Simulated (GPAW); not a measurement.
## TaS2: single point with PBE

TaS2:

```
Ta S
1.0
     3.35000    0.00000    0.00000
    -1.67500    2.90119    0.00000
     0.00000    0.00000    5.86000
Ta S
1 2
Direct
  0.00000 0.00000 0.00000
  0.66667 0.33333 0.75000
  0.33333 0.66667 0.25000
```

- Program: GPAW 26.7.0
- Task: single point
- Functional: PBE
- Potentials or basis: GPAW PAW data sets (gpaw-data 1.2.1)
- Cutoff: 600 eV
- Basis: pw
- k mesh: 9 × 9 × 5
- Occupations: gaussian, width 0.025 eV
- Spin: no spin polarisation
- Maxiter: 150

* Pressure: 9.5 GPa
* Largest force: 1.297 eV/Å
* Band gap on the k mesh: none (metal or under the smearing width)

Forces on the atoms (eV/Å):
```
Ta   0.000  0.000  0.000
S    0.000  0.000 -1.297
S    0.000  0.000  1.297
```

Stress tensor (GPa, compression positive):
```
 7.79  0.00  0.00
 0.00  7.79  0.00
 0.00  0.00 12.81
```

Levels at points of the mesh, in eV from the Fermi level:
```csv
k point,band 10,band 11,band 12,band 13,band 14,band 15,band 16,band 17
"(0.00, 0.00, 0.00)",-1.34,-0.80,-0.80,0.02,0.02,0.28,4.09,4.09
```

Wall time 32 s on 1 thread of Arm Neoverse V2, with other jobs on the host, peak memory 0.2 GiB.

Caveat: this functional lacks dispersion, which binds the layers, so the pressure and a relaxed spacing across them are unreliable; forces of over 1 eV/Å show positions far from the minimum, so gaps and moduli don't describe the material at rest. Spin-orbit coupling is left out, which matters for the levels of Ta.
